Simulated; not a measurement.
A crystal relaxed with r2SCAN in a PAW code has space group R-3m:H (No. 166) and a = 4.103 Å, c = 22.870 Å.

```
atom  site       x       y       z
  Ba    6c  0.3333  0.6667  0.8977
   N    3b  0.6667  0.3333  0.8333
  Xx    3a  0.0000  0.0000  0.0000
```

The r2SCAN gap is direct at F: 1.26 eV. The PBE gap is direct at F: 1.07 eV. LDA gives a direct gap of 0.95 eV at F. Meshes: r2SCAN 8×8×8, PBE 8×8×8, LDA 8×8×8. r2SCAN's ε∞ is 4.9 along x and y, 4.2 along z.

Q: Which element is Xx?
A. I
B. F
C. Br
D. Cl

A: D. Xx is Cl: a 4-atom cell of Ba2NCl (R-3m) from a materials database. Ba has 3 N at 2.79 Å and 3 Cl at 3.33 Å; N has 6 Ba at 2.79 Å; Cl has 6 Ba at 3.33 Å.

No spin polarisation and no zero-point or thermal motion.

Spin-orbit coupling is left out.

Time and hardware: 6 timed runs behind this (inputs of 4 atoms) took 4.5 s to 4 min of wall time each (median 12 s), on 2 threads of Arm Neoverse V2. The hosts were shared with other jobs. The program was a development build.
